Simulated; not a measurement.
## GeS: zone-centre modes

Method: DFT PBE+D3(BJ), scalar-relativistic, plane waves, PAW. The runs took a 420 eV cutoff, a Γ-centred 10×10×10 mesh and Gaussian smearing (0.03 eV). No spin polarisation.

Zero of the scan (relaxed at this level; this form isn't the usual structure):

```
CELL_PARAMETERS angstrom
3.83179 0.00000 0.00000
1.91590 5.30763 -3.81993
1.91590 5.30763 3.81993
ATOMIC_POSITIONS crystal
Ge 0.86912 0.50588 0.75588
Ge 0.86912 0.00588 0.25588
Ge 0.13088 0.99412 0.74412
Ge 0.13088 0.49412 0.24412
S 0.64450 0.73050 0.98050
S 0.64450 0.23050 0.48050
S 0.35550 0.76950 0.51950
S 0.35550 0.26950 0.01950
```

Harmonic modes by finite displacements of 0.02 Å, without the LO–TO term. The cell doubles the primitive one, so its zone centre also holds the primitive cell's point q = (1/2, 1/2, 1/2).

(1) At this geometry, is the structure stable against these modes?

(2) List the wavenumbers in cm⁻¹.

Results:

(1) No: 3 modes are unstable, the strongest at 131i cm⁻¹.

(2) 131i, 114i, 38i, 0, 0, 0, 30, 77, 77, 87, 87, 103, 156, 156, 184, 185, 210, 210, 225, 225, 265, 285, 293, 293.

Cost: 1 run of about 22 core-minutes, on Arm Neoverse V1 (shared hosts).